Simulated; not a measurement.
## MnH2O2: computed properties

The calculation used an electronic-structure code, DFT PBE+D3(BJ), scalar-relativistic, plane waves, PAW.

Plane waves to 420 eV, a k mesh through Γ of 12×12×8 on the computed 5-atom cell and Gaussian smearing (0.02 eV); collinear spin from starting moments 4.62 0 0 0 0 μB.

The structure is relaxed at this level of theory with its symmetry kept.

```cif
data_structure
_symmetry_space_group_name_H-M 'P-3m1'
_symmetry_Int_Tables_number 164
_cell_length_a 3.3305
_cell_length_b 3.3305
_cell_length_c 4.5828
_cell_angle_alpha 90.000
_cell_angle_beta 90.000
_cell_angle_gamma 120.000
_cell_volume 44.02
loop_
_atom_site_label
_atom_site_type_symbol
_atom_site_symmetry_multiplicity
_atom_site_Wyckoff_symbol
_atom_site_fract_x
_atom_site_fract_y
_atom_site_fract_z
_atom_site_occupancy
Mn1 Mn 1 a 0.00000 0.00000 0.00000 1
H1 H 2 d 0.33333 0.66667 0.44532 1
O1 O 2 d 0.33333 0.66667 0.23288 1
```

| Item | Value |
| --- | --- |
| Space group | P-3m1 (No. 164) |
| Volume per atom | 8.80 Å³ |
| Kohn–Sham band gap | 0.58 eV |
| Löwdin character of the top 1 eV of the valence band | Mn 3d 69 %, O 2p 26 % |
| Löwdin character of the lowest 1 eV of the conduction band | Mn 3d 77 %, Mn 4s 8 % (semilocal functionals without a Hubbard U place empty 3d levels too low) |
| Bader charges (e) | Mn (1 in the cell) 1.49, H (2 in the cell) 0.55, O (2 in the cell) -1.29 |
| Total moment | 5.00 μB per cell |
| Site moments (μB; atoms counted from 1 over the whole cell) | Mn (atom 1) 4.20, O (atom 4) 0.05, O (atom 5) 0.05 |

The cell holds one magnetic atom, so it can only be ferromagnetic; an antiferromagnetic order may lie lower.

Only this magnetic start was tried.

Timing: the run behind this (5 atoms in its input, 2 SCF iterations) took 2.2 min on one thread (processor not recorded). The program was a development build.
